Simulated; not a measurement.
## K2NaMoF6: pressure against volume

K2NaMoF6, Fm-3m, a = 8.483 Å. The structure is a COD entry; whether it is the stable form wasn't checked. The program: r2SCAN, PAW, 500 eV, Γ-centred 6×6×6 mesh on 10 atoms, Gaussian smearing 0.02 eV; collinear spin, largest moment 1.7 μB. Shape and atoms are relaxed at each volume; pressure is positive in compression.

| V (Å³/atom) | P (GPa) |
| --- | --- |
| 14.346 | 3.52 |
| 14.803 | ? |
| 15.261 | -0.03 |
| 15.719 | -1.34 |
| 16.177 | -2.41 |

Task: Take V0 = 15.261 Å³/atom, count pressures from its P0 = -0.03 GPa, fit the third-order Birch–Murnaghan form to the other rows, and predict the missing pressure.

Result: With the Eulerian strain f = ½[(V0/V)^(2/3) − 1] and y = (P − P0)/[3f(1 + 2f)^(5/2)], the form is the line y = B0 + 1.5 B0 (B0′ − 4) f. Rows (f, y): 0.02104, 50.7; -0.00976, 47.0; -0.01906, 45.9. Means f = -0.002593, y = 47.867; Σ(Δf)² = 0.0008810, ΣΔfΔy = 0.1056; the slope is their ratio. y = 48.18 + 119.8 f GPa, so B0 = 48.2 GPa and B0′ = 4 + 2 × (119.8)/(3 × 48.18) = 5.66. At V = 14.803, f = 0.01026, y = 49.41 and P = 1.57 GPa. The run gave 1.57 GPa, the same to the digits shown.

The state reached may not be the lowest one.

Wall time of the runs with 10 atoms in the input, where recorded: r2SCAN relaxation (4 runs), 2.2 to 2.5 min each; r2SCAN cell relaxation, 3.2 min. They ran on 2 threads (processor not recorded). The times give a sense of scale, and aren't a controlled comparison. The program was a development build.
